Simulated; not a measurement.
# What a change of settings does to a run on EuSe

The cell is COD entry 1537358, as deposited and not checked against the literature; nothing was relaxed. It is an old determination, and later ones may differ. The listed cell was then made from it by scaling, straining or moving an atom.

First run: DFT, PBE, all-electron PAW with datasets made for the crystal, scalar-relativistic.

Command: `dft run input.yaml --threads 1 --pin off --max-ram 3072MiB --backend cpu --events-out ev --progress --plain --runs-dir out` The run took 40 s on 1 thread of Arm Neoverse V1, on a shared host.

```yaml
crystal:
  lattice:
    - [0.0, 3.047251639, 3.047251639]
    - [3.047251639, 0.0, 3.047251639]
    - [3.047251639, 3.047251639, 0.0]
  atoms:
    - { symbol: Eu, position: [0.0, 0.0, 0.0], spin: 7.0 }
    - { symbol: Se, position: [0.5, 0.5, 0.5] }
magnetization:
  spin_polarized: true
kpoints:
  mp_grid: { grid: [12, 12, 12] }
scf:
  occupations: { method: fermi_dirac, width: 0.08 }
hamiltonian:
  xc: pbe
  pseudopotentials: { kind: all_electron, datasets: crystal }
output:
  forces: true
  stress: true
  eigenvalues: true
  efg: { contact_densities: true }
```

Result: converged; pressure 0.34 GPa; moment 6.97 μB; 10 SCF iterations.

Where the f shell is localised, expect the real compound to differ from this run without U.

Spin–orbit coupling is left out, though it moves levels of the heavy atoms by tenths of an eV or more.

The input is then changed:

```diff
@@ -16,4 +16,5 @@
   xc: pbe
   pseudopotentials: { kind: all_electron, datasets: crystal }
+  hubbard: { sites: [{ species: Eu, l: f, u_eff: 5.0 }], double_counting: amf }
 output:
   forces: true
```

Predict the outcome of the changed run.

It was refused before any iteration. The program says:
```
Error: 2 input errors — fix all and re-run
  2. hamiltonian.pseudopotentials.datasets: crystal with hamiltonian.hubbard without hamiltonian.hubbard.projectors: augmentation-sphere — beside datasets made for the crystal a Hubbard term projects on shells inside the augmentation spheres: set hamiltonian.hubbard.projectors: augmentation-sphere, with a U that was fitted under it, at the same cutoff radius
```
